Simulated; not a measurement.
## TiPd: the effect of functional

The system is TiPd.

```
CELL_PARAMETERS angstrom
2.81471 0.00000 0.00000
0.00000 2.81471 0.00000
0.00000 0.00000 3.86576
ATOMIC_POSITIONS crystal
Pd 0.50000 0.50000 0.50000
Ti 0.00000 0.00000 0.00000
```

The cell comes from a database or a generator and needn't be the stable form of this composition.

Alike in all runs:

```yaml
Program: an electronic-structure code
Task: band structure
Potentials_or_basis: all-electron LAPW, scalar-relativistic
Cutoff: 253 eV (chosen from the basis error)
Basis_error_allowed: 0.001 eV/atom
k_mesh: 9 × 9 × 7
Occupations: fermi-dirac, width 0.05 eV
Spin: no spin polarisation
```

```tsv
functional	pressure (GPa)
PBEsol	-4.0
LDA	?
r2SCAN	-0.2
```

Question: What does the run with functional LDA give?

Answer: Pressure -9.1 GPa.

Run times: 3 timed runs behind this (inputs of 2 atoms) took 20 to 28 s of wall time each, on one thread of Arm Neoverse V2. The hosts were shared, and the program was a development build.
